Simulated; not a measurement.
CdO2 under changes of volume

One of the cells (14.470 Å³/atom); the others are scaled copies at fixed shape and fractional positions:

```
Cd O
1.0
     3.47623    0.00000    0.00000
    -1.73811    3.01050    0.00000
     0.00000    0.00000    4.14808
Cd O
1 2
Direct
  0.00000 0.00000 0.00000
  0.33333 0.66667 0.24422
  0.66667 0.33333 0.75578
```

The cell comes from a database or a generator and needn't be the stable form of this composition.

```yaml
Program: an electronic-structure code
Functional: LDA
Potentials_or_basis: all-electron LAPW, scalar-relativistic
Cutoff: 311 eV (chosen from the basis error)
Basis_error_allowed: 0.002 eV/atom
k_mesh: 9 × 9 × 7
Occupations: fermi-dirac, width 0.05 eV
Spin: no spin polarisation
```

| volume (Å³/atom) | energy over the lowest point (meV/atom) | pressure (GPa) | largest force (eV/Å) |
| --- | --- | --- | --- |
| 13.602 | 0.00 | -10.8 | 0.171 |
| 13.891 | 21.20 | -12.4 | 0.286 |
| 14.181 | ? | ? | ? |
| 14.470 | 71.13 | -14.9 | 0.490 |
| 14.760 | 99.18 | -15.9 | 0.580 |
| 15.049 | 128.88 | -16.7 | 0.663 |
| 15.338 | 160.01 | -17.4 | 0.739 |

What does the run at 14.181 Å³/atom give?

Energy over the lowest point 45.03 meV/atom; pressure -13.7 GPa; largest force 0.392 eV/Å.

Worked out: A Birch-Murnaghan fit of order 3 (a polynomial in V^(-2/3)) to the other rows has no minimum within the range. It gives 45.08 meV/atom at 14.181 Å³/atom, against the run's 45.03, and -dE/dV = -13.8 GPa, against -13.7.

Energies are extrapolated to zero smearing.

Timing: 7 timed runs behind this (LDA single point; inputs of 3 atoms) needed 9.6 to 12 s of wall time each (median 11 s), on 2 threads of Intel Xeon Platinum 8488C (Sapphire Rapids). Launch command: `dft run input.yaml --threads 2 --pin off --max-ram 6144MiB --backend cpu --events-out ev --progress --plain --runs-dir out`. The hosts were shared, so the times are rough. The program was a development build.
